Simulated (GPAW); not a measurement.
A run of GPAW 26.7.0 is set up as follows.

Contents of run.py:

```python
from ase import Atoms
from ase.eos import EquationOfState
from ase.io import Trajectory
from ase.units import GPa
from gpaw import GPAW, PW, setup_paths

setup_paths.insert(0, '.')

atoms = Atoms(['In', 'As'],
              cell=[[0.0, 3.018, 3.018],
                    [3.018, 0.0, 3.018],
                    [3.018, 3.018, 0.0]],
              scaled_positions=[[0.0, 0.0, 0.0],
                                [0.75, 0.75, 0.75]],
              pbc=True)

traj = Trajectory('eos.traj', 'w')
volumes, energies = [], []
for x in [0.94, 0.96, 0.98, 1.0, 1.02, 1.04, 1.06]:
    a = atoms.copy()
    a.set_cell(atoms.cell * x**(1 / 3), scale_atoms=True)
    calc = GPAW(mode=PW(600),
                xc='PBE',
                kpts={'size': (6, 6, 6), 'gamma': True},
                occupations={'name': 'fermi-dirac', 'width': 0.05},
                nbands=18,
                convergence={'density': 1e-05, 'energy': 1e-05},
                maxiter=150,
                txt=f'eos-{x:.2f}.txt')
    a.calc = calc
    energies.append(a.get_potential_energy(force_consistent=True))
    volumes.append(a.get_volume())
    p = -a.get_stress()[:3].mean() / GPa
    calc.write(f'eos-{x:.2f}.gpw')
    traj.write(a)
    print(f'{x:.2f} {volumes[-1]:10.4f} A^3 {energies[-1]:14.6f} eV {p:9.3f} GPa', flush=True)

v0, e0, B = EquationOfState(volumes, energies, eos='birchmurnaghan').fit()
print(f'V0 = {v0:.4f} A^3, E0 = {e0:.6f} eV, B0 = {B / GPa:.2f} GPa')
```

Potentials or basis: PAW data sets generated in the run's folder for this functional, pw.

Command:

```sh
$ gpaw-setup -f PBE As In
$ OMP_NUM_THREADS=1 python run.py
```

Q: Predict the equilibrium volume.

A: 29.50 Å³/atom (rough: see the caveat).

Q: Estimate the bulk modulus.

A: 51 GPa (rough).

Energy against volume, from the lowest point:
```tsv
volume (Å³/atom)	energy (meV/atom)
25.840	89.51
26.389	62.09
26.939	40.33
27.489	23.70
28.039	11.73
28.588	3.98
29.138	0.00
```

Caveat: the minimum lies near or beyond the end of the volumes run.

Cost: the PBE equation of state behind this (2 atoms in its input) took 73 s (wall time) on one thread of Arm Neoverse V1. The host was shared, so the time is rough.
